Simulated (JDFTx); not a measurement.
Write the native input for JDFTx 1.7.0 (patched build) that does the following.

```
Task                                    : single point
Functional                              : PBEsol
Potentials or basis                     : PseudoDojo-SR-PBEsol-0.4.1-standard with smoothed tails
Cutoff                                  : 1252 eV
Density cutoff                          : 10014 eV
k mesh                                  : 9 × 6 × 6
Occupations                             : fermi-dirac, width 0.05 eV
Spin                                    : no spin polarisation
Local potential set to -Z/r beyond      : 6 bohr
Density cutoff over wavefunction cutoff : 8
Max SCF steps                           : 100
SCF threshold on the energy             : 1e-09 Ha
Solver of the electrons                 : scf
Further solve for the empty bands       : yes
```

CuF2:

```
Cu F
1.0
     3.32000    0.00000    0.00000
     0.00000    4.54000    0.00000
    -2.78687    0.00000    4.55893
Cu F
2 4
Direct
  0.01134 0.51228 0.50334
  0.99487 0.98262 0.99662
  0.25378 0.20075 0.80544
  0.75401 0.70708 0.70429
  0.76631 0.80180 0.21806
  0.26045 0.29187 0.31074
```

The cell isn't the ideal one: atoms moved at random, drawn with an rms of 0.05 Å.

One way to write it, as run:

CuF2.in

```
lattice \
    6.2738907338     0.0000000000    -5.2664178235 \
    0.0000000000     8.5793566058     0.0000000000 \
    0.0000000000     0.0000000000     8.6151348914
coords-type Lattice
ion Cu     0.0113420000     0.5122810000     0.5033390000 1
ion Cu    -0.0051250000    -0.0173780000    -0.0033760000 1
ion F      0.2537790000     0.2007460000     0.8054360000 1
ion F      0.7540140000     0.7070780000     0.7042910000 1
ion F      0.7663150000     0.8018030000     0.2180620000 1
ion F      0.2604520000     0.2918690000     0.3107400000 1

ion-species pseudo/Cu.upf
ion-species pseudo/F.upf
elec-cutoff 46 368
elec-ex-corr gga-PBEsol
kpoint-folding 9 6 6
elec-smearing Fermi 0.0018374661
elec-n-bands 42
electronic-SCF nIterations 100 energyDiffThreshold 1e-09
electronic-minimize nIterations 30 energyDiffThreshold 1e-7
converge-empty-states yes
forces-output-coords Cartesian

dump-name run.$VAR
dump End Ecomponents EigStats BandEigs Kpoints Forces Stress
```

Potentials or basis: PseudoDojo-SR-PBEsol-0.4.1-standard with smoothed tails.

Run with:

```sh
$ jdftx -c 1 -i CuF2.in -o CuF2.out
```

It gave:

```yaml
Pressure: 0.5 GPa
Largest_force: 1.763 eV/Å
Band_gap_on_the_k_mesh: none (metal or under the smearing width)
Loewdin_charges: Cu +1.27; F -0.57 e
```

Caveat: the run has no spin polarisation; semilocal functionals often make such compounds metallic where correlation or magnetic order opens a gap, which also shifts bond lengths.

It took 21 min on 1 thread of Intel(R) Xeon(R) 6975P-C (Granite Rapids), with other jobs on the host, peak memory 2.3 GiB.
